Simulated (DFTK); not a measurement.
Runs of DFTK 0.8.2 on Ir. It takes space group Fm-3m (No. 225, cubic). Conventional cell: a = 3.831 Å, b = 3.831 Å, c = 3.831 Å, α = 90.00°, β = 90.00°, γ = 90.00°. Around Ir (site symmetry m-3m) lie 12 Ir at 2.71 Å. 

```csv
task,level,potentials or basis,cutoff (eV),valence electrons,gap on the mesh (eV),pressure (GPa)
single point,PBE,dojo.nc.sr.pbe.v0_5.standard.upf (PBE),925,Ir 17,none,10.3
single point,PBE,"in-house norm-conserving set (PBE, scalar relativistic)",925,Ir 17,none,11.3
single point,PBE,"cp2k.nc.sr.pbe.v0_1.largecore.gth (PBE, GTH, large core)",1034,Ir 9,none,29.2
band structure,WC,"cp2k.nc.sr.pbe.v0_1.largecore.gth (PBE, GTH, large core)",1034,Ir 9,none,(a)
single point,PBE,SPMS 1.0 (PBE),1225,Ir 17,none,10.5
single point,PBE,dojo.nc.sr.pbe.v0_5.stringent.upf (PBE),925,Ir 17,none,10.3
single point,PBE,SG15 1.2 (PBE),1225,Ir 17,none,10.5
single point,PBE,dojo.nc.sr.pbe.v0_4_1.standard.upf (PBE),925,Ir 17,none,10.3
```

Alike in all rows: no spin polarisation; cell as given; k mesh 12 × 12 × 12; smearing fermi-dirac 0.05 eV.

Question: Fill in the values left out.

Answer: (a) 25.9.

Caveats: GTH potentials come without recommended cutoffs, and this one wasn't checked for convergence (some runs); this set keeps more shells in the core, which shifts pressures and gaps (some runs); the pressure on the cell as given is tens of GPa (some runs); so large a pressure means that the cell lies far from this level's equilibrium, or that cutoff or potentials fall short (some runs); the potentials were made for another functional, which shifts forces and pressure (some runs); spin-orbit coupling is left out, which moves the levels of the heavy elements (some runs).

A k mesh can miss the band edges, and the runs leave out spin-orbit coupling on Ir.

A gap of «none» marks a metal or a gap under the smearing width.

Wall time of the runs: WC band structure, 39 s on one thread of Intel Xeon 6975P-C (Granite Rapids); PBE single point (7 runs), 59 s to 3.2 min each on one thread of Intel Xeon Platinum 8259CL (Skylake/Cascade Lake). Launch command: `julia --threads=1 run.jl`. Each time covers all that its run computed. The hosts were shared, so the times are rough.
